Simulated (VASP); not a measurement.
# BaFeO3 (Pm-3m) in VASP: further runs, part 2 of 2

VASP 6.6.1. Earlier steps stand in the parts before.

### 5 Single point, LDA, collinear spin, ferromagnetic start

INCAR reads:

```
  PREC = Accurate
  ENCUT = 400
  EDIFF = 1E-7
  ISMEAR = 0
  SIGMA = 0.05
  LREAL = F
  LASPH = T
  NELM = 100
  ALGO = Normal
  ISIF = 2
  LWAVE = F
  LCHARG = F
  ISPIN = 2
  MAGMOM = 0 3 0 0 0
  LORBIT = 11
  LMAXMIX = 4
  GGA = CA
  ADDGRID = F
```

KPOINTS reads:

```
Automatic mesh
0
Gamma
  8 8 8
```

POSCAR reads:

```
BaFeO3
1.0
    4.0200000000      0.0000000000      0.0000000000
    0.0000000000      4.0200000000      0.0000000000
    0.0000000000      0.0000000000      4.0200000000
Ba Fe O
1 1 3
Direct
    0.0175960000      0.0003770000     -0.0020020000
    0.5073000000      0.4744870000      0.4915090000
    0.5127550000     -0.0056290000      0.5148890000
    0.0303170000      0.4859940000      0.5035080000
    0.5097220000      0.4941920000     -0.0017750000
```

Potentials or basis: VASP PAW LDA potentials, release 64 (Ba_sv, Fe, O).

On the command line:

```
$ cat potpaw_LDA.64/Ba_sv/POTCAR potpaw_LDA.64/Fe/POTCAR potpaw_LDA.64/O/POTCAR > POTCAR
$ mpirun -np 1 vasp_std > vasp.out
```

OUTCAR:

```text
PREC = Accurate
   ENCUT = 400
   EDIFF = 1E-7
   ISMEAR = 0
   LREAL = F
   LASPH = T
   NELM = 100
   ISIF = 2
   ISPIN = 2
   LORBIT = 11
   GGA = CA

 Found    260 irreducible k-points:

 Following reciprocal coordinates:
            Coordinates               Weight
  0.000000  0.000000  0.000000      1.000000
  0.125000  0.000000  0.000000      2.000000
  0.000000  0.125000  0.000000      2.000000
  0.000000  0.000000  0.125000      2.000000
  0.250000  0.000000  0.000000      2.000000
  0.000000  0.250000  0.000000      2.000000
   k-points           NKPTS =    260   k-points in BZ     NKDIM =    260   number of bands    NBANDS=     24
   number of dos      NEDOS =    301   number of ions     NIONS =      5
   total plane-waves  NPLWV =  21952
   dimension x,y,z NGX =    28 NGY =   28 NGZ =   28
   dimension x,y,z NGXF=    56 NGYF=   56 NGZF=   56
   ions per type =               1   1   3
   NGX,Y,Z   is equivalent  to a cutoff of  11.58, 11.58, 11.58 a.u.
   NGXF,Y,Z  is equivalent  to a cutoff of  23.16, 23.16, 23.16 a.u.
 SYSTEM =  unknown system
   PREC   = accura    normal or accurate (medium, high low for compatibility)
   ISTART =      0    job   : 0-new  1-cont  2-samecut
   ICHARG =      2    charge: 1-file 2-atom 10-const
   ISPIN  =      2    spin polarized calculation?
   LNONCOLLINEAR =      F non collinear calculations
   LSORBIT =      F    spin-orbit coupling
   LASPH  =      T    aspherical Exc in radial PAW
   ENCUT  =  400.0 eV  29.40 Ry    5.42 a.u.   6.56  6.56  6.56*2*pi/ulx,y,z
   NELM   =    100;   NELMIN=  2; NELMDL= -5     # of ELM steps
   EDIFF  = 0.1E-06   stopping-criterion for ELM
   LREAL  =      F    real-space projection
   EDIFFG = 0.1E-05   stopping-criterion for IOM
   NSW    =      0    number of steps for IOM
   IBRION =     -1    ionic relax: 0-MD 1-quasi-New 2-CG
   NFREE  =      0    steps in history (QN), initial steepest desc. (CG)
   ISIF   =      2    stress and relaxation
   ISYM   =      2    0-nonsym 1-usesym 2-fastsym
   POTIM  = 0.5000    time-step for ionic-motion
   TEBEG  =    0.0;   TEEND  =   0.0 temperature during run
   PSTRESS=    0.0 pullay stress
   NELECT =      36.0000    total number of electrons
   NUPDOWN=      -1.0000    fix difference up-down
   EMIN   =  10.00;   EMAX   =-10.00  energy-range for DOS
[... 45 lines left out ...]
 k-point     1 :       0.0000    0.0000    0.0000
  band No.  band energies     occupation
      1     -22.4490      1.00000
      2     -14.9391      1.00000
      3     -13.9365      1.00000
      4     -13.8843      1.00000
      5      -7.6818      1.00000
      6      -7.6770      1.00000
[... 151 lines left out ...]
     23       8.2659      0.00000
     24       9.8533      0.00000

 [... further k-points ...]

 spin component 2

 k-point     1 :       0.0000    0.0000    0.0000
  band No.  band energies     occupation
      1     -22.4296      1.00000
      2     -14.6248      1.00000
      3     -13.5753      1.00000
      4     -13.5354      1.00000
      5      -7.6462      1.00000
      6      -7.6425      1.00000
[... 151 lines left out ...]
     23       8.3325      0.00000
     24      10.2228      0.00000

 [... further k-points ...]

------------------------ aborting loop because EDIFF is reached ----------------------------------------

  FORCE on cell =-STRESS in cart. coord.  units (eV):
  Direction    XX          YY          ZZ          XY          YZ          ZX
  --------------------------------------------------------------------------------------
  -------------------------------------------------------------------------------------
  Total       -7.8758649     -8.0497014     -8.2559190      0.0328467      0.1081396      0.0472506
  in kB     -194.2364268   -198.5236229   -203.6094115      0.8100721      2.6669638      1.1653060
  external PRESSURE =    -198.7898204 kB  Pullay stress =       0.0000000 kB

 VOLUME and BASIS-vectors are now :
 -----------------------------------------------------------------------------
  energy-cutoff  :      400.00
  volume of cell :       64.96
      direct lattice vectors                 reciprocal lattice vectors
     4.020000000  0.000000000  0.000000000     0.248756219  0.000000000  0.000000000
     0.000000000  4.020000000  0.000000000     0.000000000  0.248756219  0.000000000
     0.000000000  0.000000000  4.020000000     0.000000000  0.000000000  0.248756219

 POSITION                                       TOTAL-FORCE (eV/Angst)
 -----------------------------------------------------------------------------------
      0.07074      0.00152      4.01195        -0.086107     -0.319181      0.024348
      2.03935      1.90744      1.97587        -0.326740      0.019676      0.157128
      2.06128      3.99737      2.06985         0.192673      0.337819     -0.397377
      0.12187      1.95370      2.02410        -0.027530      0.055686     -0.186713
      2.04908      1.98665      4.01286         0.247703     -0.094000      0.402614
 -----------------------------------------------------------------------------------
    total drift:                               -0.000069      0.000396      0.000108

  FREE ENERGIE OF THE ION-ELECTRON SYSTEM (eV)
  ---------------------------------------------------
  free  energy   TOTEN  =       -38.1840912967 eV

  energy  without entropy=      -38.1817847030  energy(sigma->0) =      -38.18293800

 total charge

# of ion       s       p       d       tot
------------------------------------------
    1        2.002   5.627   0.314   7.943
    2        0.375   0.546   5.959   6.880
    3        1.581   3.361   0.000   4.943
    4        1.581   3.363   0.000   4.945
    5        1.580   3.361   0.000   4.941
--------------------------------------------------
tot          7.120  16.258   6.273  29.652

 magnetization (x)

# of ion       s       p       d       tot
------------------------------------------
    1        0.002   0.011   0.008   0.020
    2        0.016   0.017   2.854   2.887
    3        0.010   0.171   0.000   0.181
    4        0.010   0.173   0.000   0.183
    5        0.010   0.162   0.000   0.172
--------------------------------------------------
tot          0.047   0.534   2.862   3.443
```

OSZICAR:

```text
N       E                     dE             d eps       ncg     rms          rms(c)
DAV:   1     0.282931853576E+03    0.28293E+03   -0.15025E+04 24960   0.127E+03
DAV:   2    -0.218548421580E+02   -0.30479E+03   -0.28768E+03 29688   0.339E+02
DAV:   3    -0.493508670697E+02   -0.27496E+02   -0.26976E+02 30760   0.115E+02
DAV:   4    -0.503669341340E+02   -0.10161E+01   -0.10138E+01 38064   0.219E+01
DAV:   5    -0.503917726640E+02   -0.24839E-01   -0.24832E-01 29600   0.274E+00    0.272E+01
DAV:   6    -0.578645388155E+02   -0.74728E+01   -0.88323E+01 32728   0.120E+02    0.706E+01
DAV:   7    -0.386524941323E+02    0.19212E+02   -0.40935E+01 27200   0.141E+02    0.114E+01
DAV:   8    -0.381566199645E+02    0.49587E+00   -0.45195E+00 37096   0.292E+01    0.446E+00
DAV:   9    -0.381907642670E+02   -0.34144E-01   -0.29809E-01 35688   0.502E+00    0.278E+00
DAV:  10    -0.381856275438E+02    0.51367E-02   -0.15821E-02 37464   0.106E+00    0.101E+00
DAV:  11    -0.381842402859E+02    0.13873E-02   -0.43804E-03 30920   0.751E-01    0.420E-01
DAV:  12    -0.381841066385E+02    0.13365E-03   -0.21324E-03 36576   0.102E+00    0.164E-01
DAV:  13    -0.381841034423E+02    0.31962E-05   -0.19877E-04 36008   0.123E-01    0.136E-01
DAV:  14    -0.381840913163E+02    0.12126E-04   -0.10196E-04 40064   0.197E-01    0.574E-02
DAV:  15    -0.381840948327E+02   -0.35164E-05   -0.18840E-05 38880   0.784E-02    0.282E-02
DAV:  16    -0.381840920765E+02    0.27562E-05   -0.75364E-06 37960   0.421E-02    0.137E-02
DAV:  17    -0.381840913357E+02    0.74077E-06   -0.10566E-06 31440   0.244E-02    0.725E-03
DAV:  18    -0.381840912967E+02    0.38986E-07   -0.21413E-07 22592   0.724E-03
   1 F= -.38184091E+02 E0= -.38182938E+02  d E =-.230659E-02  mag=     3.6476
```

stdout:

```text
POSCAR found type information on POSCAR BaFeO
 POSCAR found :  3 types and       5 ions
 scaLAPACK will be used
 LDA part: xc-table for (Slater(with rela. corr.)+CA(PZ))
 , standard interpolation
 POSCAR, INCAR and KPOINTS ok, starting setup
 FFT: planning ... GRIDC
 FFT: planning ... GRID_SOFT
 FFT: planning ... GRID
 WAVECAR not read
 entering main loop
```

The run converged, but some of its settings lie outside the range that counts as converged, so its numbers aren't taken as properties of the crystal.

What came out:

| Item | Value |
| --- | --- |
| Free energy | -38.1841 eV |
| Largest force | 0.556 eV/Å |
| Band gap on the k mesh | none (metal or under the smearing width) |
| Net moment | 3.65 μB per cell |
| Site moments | Ba +0.02; Fe +2.89; O +0.18, +0.17 μB |
| Valence electrons inside the program's atomic spheres | Ba 7.94; Fe 6.88; O 4.94, 4.95 |

Caveat: the cutoff is under 1.25 times the usual one of these potentials, so pressure, stress and relaxed cells hold a basis-set (Pulay) error; a cell with one magnetic atom can't hold antiferromagnetic order, which such compounds often take; semilocal functionals often make such compounds metallic where correlation or magnetic order opens a gap, which also shifts bond lengths.
